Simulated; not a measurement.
Fe2As:

```
As Fe
1.0
     3.62700    0.00000    0.00000
     0.00000    3.62700    0.00000
     0.00000    0.00000    5.97300
As Fe
2 4
Direct
  0.50000 0.00000 0.26500
  0.00000 0.50000 0.73500
  0.50000 0.00000 0.67000
  0.00000 0.50000 0.33000
  0.50000 0.50000 0.00000
  0.00000 0.00000 0.00000
```

```yaml
Program: an electronic-structure code
Task: relaxation of cell and atoms
Functional: PBEsol
Potentials_or_basis: built-in PAW
Cutoff: "420 eV (not typed: the program's choice for these potentials)"
k_mesh: 7 × 7 × 5
Occupations: fermi-dirac, width 0.05 eV
Spin: collinear spin, ferromagnetic start
Starting_moments: "[0.0, 0.0, 3.0, 3.0, 3.0, 3.0] μB"
```

At the start: volume 13.10 Å³/atom.

Task: Where does the relaxation end?

Result: It ends after 6 steps and the volume is 12.23 Å³/atom (-6.6 %); space group P4/nmm (No. 129, to 0.05 Å); moment 6.22 μB per cell.

The path:
| step | energy change (eV) | largest force (eV/Å) | volume (Å³) |
| --- | --- | --- | --- |
| 1 | 0.0000 | 0.3189 | 78.58 |
| 2 | -0.2017 | 0.0808 | 74.70 |
| 3 | -0.2189 | 0.0128 | 73.16 |
| 4 | -0.2191 | 0.0269 | 73.42 |
| 5 | -0.2192 | 0.0058 | 73.40 |
| 6 | -0.2173 | 0.0055 | 73.40 |

Final structure:
```
As Fe
1.0
     3.56828    0.00000    0.00000
     0.00000    3.56828    0.00000
     0.00000    0.00000    5.76472
As Fe
2 4
Cartesian
  1.7841 0.0000 1.5493
  0.0000 1.7841 4.2154
  1.7841 0.0000 3.9011
  0.0000 1.7841 1.8636
  1.7841 1.7841 0.0000
  0.0000 0.0000 0.0000
```

Caveat: the plane-wave basis is chosen anew once the cell has moved, so the energies of steps on either side of that aren't comparable; only a ferromagnetic start was run, and an antiferromagnetic order may lie lower in energy; the PAW data sets come from PBE, with cores solved anew for the run's functional, which leaves a small shift of forces and pressure.

The PBEsol cell relaxation behind this (6 atoms in its input) needed 53 s of wall time on 2 threads of Intel Xeon 6975P-C (Granite Rapids), with a peak memory of 0.63 GiB. The command was `dft run input.yaml --threads 2 --pin off --max-ram 5632MiB --backend cpu --events-out ev --progress --plain --runs-dir out`. The host was shared, and the program was a development build.
